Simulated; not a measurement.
Calculated gradients around a point defect for TlF3 with iodine replacing F

Defect: iodine replacing F, neutral cell, 32 atoms; a supercell of TlF3 (space group Pnma) built from a Materials Project structure (computed, not necessarily an observed phase), with the ions relaxed around the defect (PBE).

```cif
data_structure
_symmetry_space_group_name_H-M 'P 1'
_symmetry_Int_Tables_number 1
_cell_length_a 8.4930
_cell_length_b 7.6318
_cell_length_c 9.1811
_cell_angle_alpha 59.841
_cell_angle_beta 50.982
_cell_angle_gamma 69.177
_cell_volume 399.09
loop_
_atom_site_label
_atom_site_type_symbol
_atom_site_fract_x
_atom_site_fract_y
_atom_site_fract_z
_atom_site_occupancy
Tl1 Tl 0.53910 0.44917 0.19961 1
Tl2 Tl 0.04621 0.90304 0.70514 1
Tl3 Tl 0.90838 0.51638 0.35450 1
Tl4 Tl 0.40474 0.05181 0.81113 1
Tl5 Tl 0.63672 0.94756 0.15508 1
Tl6 Tl 0.06788 0.44817 0.68107 1
Tl7 Tl 0.91544 0.05613 0.31755 1
Tl8 Tl 0.46366 0.58727 0.78463 1
I9 I 0.31063 0.10978 0.11729 1
F10 F 0.80897 0.54171 0.63252 1
F11 F 0.57295 0.32769 0.01116 1
F12 F 0.04638 0.79059 0.52143 1
F13 F 0.77427 0.37355 0.29110 1
F14 F 0.27413 0.88162 0.77598 1
F15 F 0.38090 0.27930 0.55032 1
F16 F 0.89787 0.74876 0.05420 1
F17 F 0.17073 0.49000 0.07332 1
F18 F 0.65552 0.91449 0.60246 1
F19 F 0.94225 0.15156 0.81102 1
F20 F 0.45358 0.68078 0.30246 1
F21 F 0.58048 0.35013 0.66789 1
F22 F 0.03454 0.81436 0.20645 1
F23 F 0.33050 0.03946 0.41906 1
F24 F 0.83056 0.56686 0.91653 1
F25 F 0.08514 0.23184 0.94609 1
F26 F 0.63312 0.73402 0.43764 1
F27 F 0.69834 0.12900 0.23628 1
F28 F 0.23474 0.60840 0.70804 1
F29 F 0.95566 0.18024 0.48271 1
F30 F 0.44588 0.69747 0.97976 1
F31 F 0.18986 0.45161 0.38145 1
F32 F 0.71085 0.94726 0.86613 1
```

Atom numbers follow the list; atoms alike are taken as one site, whose name carries the number of the first.

The defect sits at fractional position (0.3106, 0.1098, 0.1173).

Computed with an electronic-structure code: DFT, PBE, plane waves and PAW, scalar-relativistic, 420 eV cutoff, Γ-centred 3×3×3 k-points, Fermi–Dirac smearing 0.01 eV.

C_Q = eQV_zz/h, which is 24.18 MHz for Q = 1 b and V_zz = 10²¹ V/m²; η = (V_xx − V_yy)/V_zz.

Moments used: Q(127I) = -688.2 mb. A dash for C_Q marks nuclei without such a moment.

The last gradient column comes from a run on the pure host: its own cell of 16 atoms at the same lattice, PBE, 5×4×6 k-points, ions relaxed with PBE. Small differences can come from the two k-meshes. Its pressure is 6 GPa.

Q: List the sites by distance from the defect with their parameters.

A: The run is not spin-polarised.

```csv
site,atoms alike,distance (Å),to the next image (Å),V_zz (10²¹ V/m²),η,C_Q (MHz),V_zz (η) in the pure host
I,1,0.00,7.63,-61.7,0.39,1027,F -11.60 (0.13)
Tl4,1,2.63,6.15,-27.1,0.64,–,-13.83 (0.00)
F11,1,2.64,5.93,-8.49,0.87,–,-11.60 (0.13)
F17,1,2.64,5.52,15.88,0.22,–,14.39 (0.62)
F23,1,2.65,6.59,11.53,0.11,–,14.39 (0.62)
Tl7,1,2.70,5.87,-13.29,0.81,–,-13.83 (0.00)
Tl5,1,2.77,6.04,15.09,0.46,–,-13.83 (0.00)
F25,1,2.84,6.04,-9.19,0.95,–,-11.60 (0.13)
F32,1,2.90,5.16,-10.80,0.41,–,-11.60 (0.13)
Tl6,1,4.81,4.92,14.06,0.27,–,-13.83 (0.00)
F24,1,4.95,5.01,12.94,0.77,–,14.39 (0.62)
```

The nearest sites are listed, then the nearest (where missing) and the farthest of each element: 11 of 32 sites, with |V_zz| up to 17.83 on the others.

Against the pure host, among the host's own atoms, the gradient tensor moves most on Tl4 at 2.63 Å, by 20.9 along its most changed direction (V_zz from -13.83 to -27.1); on F24, the farthest listed (4.95 Å), it moves by 1.48. On Tl7, Tl5 and Tl6 the largest value lies along another axis than in the host, so the two V_zz can't be compared directly.

The impurity has 3 Tl at 2.63–2.77 Å. It stands 0.5 Å off the host's site.

The defect repeats with the cell of 32 atoms, so it feels its images. Tl6 and F24 lie about as near to a second image as to the first, so V_zz and η there (zeros too) aren't those beside a lone defect. The gap on the mesh is only 0.11 eV, so the electronic state itself may be unsound. Spin–orbit coupling is left out, which by the program's warning shifts gradients at and beside heavy atoms such as Tl by some per cent, and by up to a factor of two. The cell keeps the host's lattice, and with the defect in it the PBE pressure is 13 GPa. Where η is near 1 the sign of V_zz means little.

Timing: of two timed runs behind this (inputs of 16 to 32 atoms), the shorter took 24 s of wall time and the longer 18 min, on 1 to 4 threads of Arm Neoverse V1 or Arm Neoverse V2. Launch command of the longer: `dft run input.yaml --threads 1 --pin off --max-ram 3072MiB --backend cpu --events-out ev --progress --plain --runs-dir out`. The machines were shared with other jobs. The program was a development build.
